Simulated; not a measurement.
VRu, DFT, PBE, PAW with the program's default frozen-core files, scalar-relativistic, run on 1 thread of Arm Neoverse V1 on a shared host.

The cell is COD entry 1527436, as deposited and not checked against the literature; nothing was relaxed. The listed cell was then made from it by scaling, straining or moving an atom.

Command: `dft run input.yaml --threads 1 --pin off --max-ram 3072MiB --backend cpu --events-out ev --progress --plain --runs-dir out`

```yaml
crystal:
  lattice:
    - [2.9351248744, 0.0, 0.0]
    - [0.0, 2.9351248744, 0.0]
    - [0.0, 0.0, 3.0640323857]
  atoms:
    - { symbol: V, position: [0.5, 0.5, 0.5], spin: 1.5 }
    - { symbol: Ru, position: [0.0, 0.0, 0.0] }
magnetization:
  spin_polarized: true
kpoints:
  mp_grid: { grid: [12, 12, 12] }
scf:
  occupations: { method: fermi_dirac, width: 0.03 }
hamiltonian:
  xc: pbe
  pseudopotentials: { kind: paw }
output:
  forces: true
  stress: true
  eigenvalues: true
  efg: { contact_densities: true }
  write_density: true
  write_potential: true
  elf: true
  volumetric_format: npy
```

(1) How large is the problem that the program sets up?

(2) Estimate the wall time and the peak memory.

(3) And the same cell and mesh by LAPW (all electrons), asked for forces, stress, eigenvalues, on the same hardware?

Answers

(1) 196 irreducible k-points, 503 plane waves at Γ, 20 bands.

(2) 29 s of wall time for 15 SCF iterations, with a peak of 0.5 GiB. Times on shared machines scatter by tens of per cent.

(3) 2.9 min, peak memory 0.95 GiB.
